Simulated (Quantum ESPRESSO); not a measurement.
TaC:

```
Ta C
1.0
     0.00000    2.22300    2.22300
     2.22300    0.00000    2.22300
     2.22300    2.22300    0.00000
Ta C
1 1
Direct
  0.00000 0.00000 0.00000
  0.50000 0.50000 0.50000
```

Base run:

- Program: Quantum ESPRESSO 7.5
- Functional: rSCAN
- Potentials or basis: SG15 PBE 1.2
- Cutoff: 1197 eV
- Density cutoff: 4789 eV
- k mesh: 8 × 8 × 8
- Occupations: fermi-dirac, width 0.05 eV
- Spin: no spin polarisation

Its results: band gap on the k mesh none (metal or under the smearing width); pressure -8.0 GPa.

Q: The run is repeated on the same cell with these changes: functional from rSCAN to r2SCAN. What comes out?

A: Band gap on the k mesh none (metal or under the smearing width); pressure -6.5 GPa.

Caveats: the potentials were made for another functional, which shifts forces and pressure; spin-orbit coupling is left out, which moves the levels of the heavy elements.

Wall times with 2 atoms in the input: r2SCAN band structure, 7.7 min; rSCAN band structure, 8.3 min. They ran on one thread of AMD EPYC 7B13 (Zen 3). This isn't a like-for-like benchmark. The hosts were shared with other jobs, which can slow a run.
